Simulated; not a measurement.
**YOF: moving Y off its site**

YOF, R-3m, a = 3.820 Å, c = 19.107 Å. The structure is a Materials Project entry; whether it is the stable form wasn't checked. The program: PBE, PAW, 420 eV, Γ-centred 6×6×8 mesh on 6 atoms, Gaussian smearing 0.05 eV; no spin polarisation.

```
CELL_PARAMETERS angstrom
3.29839 -1.90978 -0.25425
3.29839 1.90978 -0.25425
-1.70861 0.00000 6.51969
ATOMIC_POSITIONS crystal
Y 0.75921 0.75921 0.77754
Y 0.24079 0.24079 0.22246
O 0.12181 0.12181 0.86542
O 0.87819 0.87819 0.13458
F 0.37007 0.37007 0.61021
F 0.62993 0.62993 0.38979
```

Atom 1 (Y) moves by x along the unit vector (0.000, 1.000, 0.000), with its periodic images; all else is held. y is the free energy of the cell over the start, F the force along the path summed over the moved atoms. Symmetry makes y even in x.

| x (Å) | y (meV) | F (eV/Å) |
| --- | --- | --- |
| -0.300 | ? | ? |
| -0.100 | 34.0 | 0.69 |
| 0.000 | 0.0 | 0.00 |
| 0.050 | 8.4 | -0.34 |
| 0.150 | 77.9 | -1.07 |
| 0.200 | 142.1 | -1.50 |
| 0.250 | 229.1 | -1.99 |

Q: Fit y = c2 x² + c4 x⁴ to the energies of the other rows, give the force constant, and predict energy and force of the missing row.

A: Least squares on the rows shown. y = 3349.5 x² + 5060.3 x⁴. The force constant is 2 c2 = 6.70 eV/Å² (for all images moving together, not for a lone atom). The force −dy/dx at the missing row is 2.56 eV/Å (computed 2.55). At x = -0.300 the fit asked for gives 342.4 meV. The run gave 342.3 meV, so the fit is 0.1 meV too high, a small miss on the scale of the series.

Cost: 7 runs of about 1.5 core-minutes in all, on Intel Xeon 6975P-C (Granite Rapids) (shared hosts).